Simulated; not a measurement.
Crystal: Sn.

```
CELL_PARAMETERS angstrom
0.00000 3.23334 3.23334
3.23334 0.00000 3.23334
3.23334 3.23334 0.00000
ATOMIC_POSITIONS crystal
Sn 0.75000 0.75000 0.75000
Sn 0.50000 0.50000 0.50000
```

This isn't the form of Sn at room conditions, which is tetragonal (white tin).

Base run:

- Program: an electronic-structure code
- Functional: PBEsol
- Potentials or basis: all-electron LAPW, scalar-relativistic
- Cutoff: 257 eV (chosen from the basis error)
- Basis error allowed: 0.001 eV/atom
- k mesh: 7 × 7 × 7
- Occupations: fermi-dirac, width 0.05 eV
- Spin: no spin polarisation

Its results: pressure 1.5 GPa.

Task: After a change of settings the same cell gave: pressure 3.8 GPa. Which change was it?
A. functional from PBEsol to PBE
B. functional from PBEsol to LDA
C. functional from PBEsol to r2SCAN

Result: A.

PBE binds less tightly than PBEsol, so the same cell stands under more pressure.

Run times: 4 timed runs behind this (inputs of 2 atoms) needed 7.7 to 12 s of wall time each, on one thread of AMD EPYC 7R43 (Zen 3) or Arm Neoverse V1. The hosts were shared, and the program was a development build.
